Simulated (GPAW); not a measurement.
Wanted: an ASE script for a GPAW 26.7.0 run.

```yaml
Task: relaxation of cell and atoms
Functional: PBEsol
Potentials_or_basis: PAW data sets generated in the run's folder for this functional
Cutoff: 800 eV
Basis: pw
k_mesh: 10 × 10 × 10
Occupations: fermi-dirac, width 0.05 eV
Spin: no spin polarisation
Maxiter: 150
Optimizer: BFGS
Fmax: 0.01 eV/Å
Max_steps: 100
Convergence: density=1e-05 forces=0.0001
```

The structure of BAs lies in BAs.xyz:

```xyz
2
Lattice="0.0000000000 2.3885000000 2.3885000000 2.3885000000 0.0000000000 2.3885000000 2.3885000000 2.3885000000 0.0000000000" Properties=species:S:1:pos:R:3 pbc="T T T"
As     3.5827500000      3.5827500000      3.5827500000
B      0.0000000000      0.0000000000      0.0000000000
```

One way to write it, as run:

run.py

```python
from ase.filters import FrechetCellFilter
from ase.io import read, write
from ase.optimize import BFGS
from gpaw import GPAW, PW, setup_paths

setup_paths.insert(0, '.')

atoms = read('BAs.xyz')

calc = GPAW(mode=PW(800),
            xc='PBEsol',
            kpts={'size': (10, 10, 10), 'gamma': True},
            occupations={'name': 'fermi-dirac', 'width': 0.05},
            nbands=11,
            convergence={'density': 1e-05, 'forces': 0.0001},
            maxiter=150,
            txt='gpaw.txt')
atoms.calc = calc
opt = BFGS(FrechetCellFilter(atoms), trajectory='relax.traj', logfile='-')
done = opt.run(fmax=0.01, steps=100)
calc.write('gs.gpw')
write('result.traj', atoms)
print('Converged:', done)
print('Cell:', atoms.cell.cellpar().round(4))
print('Volume:', round(atoms.get_volume(), 4))
print(atoms.get_scaled_positions().round(5))
```

Potentials or basis: PAW data sets generated in the run's folder for this functional, pw.

Launch:

```bash
$ gpaw-setup -f PBEsol As B
$ OMP_NUM_THREADS=1 python run.py
```

It gave:

| Quantity | Value |
| --- | --- |
| Relaxed volume | 13.60 Å³/atom |
| Relaxed cell | a = 3.376 Å, b = 3.376 Å, c = 3.376 Å, α = 60.00°, β = 60.00°, γ = 60.00° |
| Space group after relaxing (to 0.05 Å) | F-43m (No. 216) |
| Energy gained by relaxing | 0.0 meV/atom |
| Ionic steps | 3 |
| Pressure after relaxing | 0.0 GPa |
| Band gap on the k mesh | 1.08 eV, indirect (least direct gap 3.26 eV) |

Caveat: the real-space grid changes only in steps as the cell moves.

Run time: 19 s on 1 thread of Intel(R) Xeon(R) 6975P-C (Granite Rapids), with other jobs on the host, peak memory 0.21 GiB.
